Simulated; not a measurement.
**CuHO: a ladder of calculations**

Cell of run 1: a structure deposited in the COD, taken as it stands.

```
CELL_PARAMETERS angstrom
5.69990 0.00000 0.00000
-0.02469 5.87575 0.00000
-0.36163 -0.16023 8.05650
ATOMIC_POSITIONS crystal
Cu 0.53953 0.74364 0.37534
Cu 0.26006 0.00768 0.13408
Cu 0.25201 0.49314 0.11801
Cu 0.03006 0.75000 0.37882
Cu 0.76373 0.00984 0.62895
Cu 0.48743 0.75473 0.87074
Cu 0.25567 0.48674 0.61743
Cu 0.97811 0.75244 0.87471
H 0.68160 0.02850 0.18601
H 0.53483 0.33548 0.42554
H 0.96635 0.35186 0.30428
H 0.66269 0.47217 0.05776
H 0.18109 0.03043 0.58279
H 0.48657 0.16238 0.81989
H 0.95001 0.15213 0.95113
H 0.84335 0.46880 0.67208
O 0.95796 0.01619 0.01972
O 0.55048 0.02877 0.26150
O 0.51982 0.46992 0.98471
O 0.96729 0.48740 0.23546
O 0.04206 0.02885 0.50578
O 0.47595 0.02936 0.74389
O 0.54044 0.46877 0.50132
O 0.98437 0.47411 0.74707
```

Sites (sets of like atoms) are named by element and the number of their first atom in this list.

Relaxed positions (PBE, cell held):

```
CELL_PARAMETERS angstrom
5.69990 0.00000 0.00000
-0.02469 5.87575 0.00000
-0.36163 -0.16023 8.05650
ATOMIC_POSITIONS crystal
Cu 0.53220 0.74281 0.37651
Cu 0.26097 0.99139 0.13483
Cu 0.25481 0.51014 0.11685
Cu 0.02961 0.74871 0.37828
Cu 0.76187 0.99459 0.63067
Cu 0.48743 0.75586 0.86983
Cu 0.25652 0.50108 0.61623
Cu 0.98342 0.75408 0.87505
H 0.67820 0.01352 0.18568
H 0.52950 0.34056 0.43057
H 0.97226 0.35874 0.29467
H 0.66288 0.48854 0.06094
H 0.17651 0.01713 0.58741
H 0.48353 0.15640 0.81187
H 0.95451 0.14485 0.96009
H 0.84797 0.48252 0.66796
O 0.96236 0.00583 0.02491
O 0.54589 0.01876 0.26007
O 0.51987 0.48180 0.98802
O 0.97222 0.49742 0.22956
O 0.03594 0.01507 0.51168
O 0.47613 0.02036 0.73913
O 0.53709 0.47587 0.50409
O 0.98979 0.48733 0.74211
```

All runs are DFT with the program (plane waves and PAW, scalar-relativistic unless spin–orbit coupling is named, Γ-centred meshes, Fermi–Dirac smearing where given) in this cell.

Run 1: PBE, atoms as given; 420 eV, 4×4×3 k-points, smearing 0.02 eV.
Run 2: PBE, atoms relaxed; 420 eV, 4×4×3 k-points, smearing 0.02 eV.
Run 3: r2SCAN, at the relaxed atoms; 500 eV, 4×4×3 k-points, smearing 0.02 eV.

```csv
run,Cu4 V_zz (η),Cu5 V_zz (η),Cu6 V_zz (η),Cu7 V_zz (η)
1,-3.82 (0.14),-3.98 (0.40),-3.61 (0.14),-4.03 (0.42)
2,-4.64 (0.12),-4.74 (0.41),-4.47 (0.15),-4.91 (0.43)
3,?,?,?,?
```

V_zz in 10²¹ V/m²; 4 of the 24 sets of like atoms are followed.

Question: Estimate the row of run 3.

Answer: Cu4: -7.00 (0.07); Cu5: -7.29 (0.27); Cu6: -6.83 (0.10); Cu7: -7.47 (0.29). It lies nearest to run 2, from whose tensors on these sites it differs by 2.56 at most (largest principal value of the difference, on Cu7). Taken one at a time, the functional (r2SCAN with its higher cutoff) moves the tensors on these sites by up to 2.56 (largest principal value of the change, on Cu7), the positions of the atoms (as given or relaxed) by 0.92 (Cu4).

Semilocal functionals underestimate gradients at Cu(I) with two or three neighbours, in Cu₂O by a fifth to nearly a half. In runs 1, 3 the atoms aren't at the calculated equilibrium (largest force 0.47, 0.42 eV/Å).

Run times: 3 timed runs behind this (inputs of 24 atoms) needed 88 s to 5.7 min of wall time each, on 2 threads of Arm Neoverse V2. Launch command: `dft run input.yaml --threads 2 --pin off --max-ram 5120MiB --backend cpu --events-out ev --progress --plain --runs-dir out`. The hosts were shared with other jobs. The program was a development build.
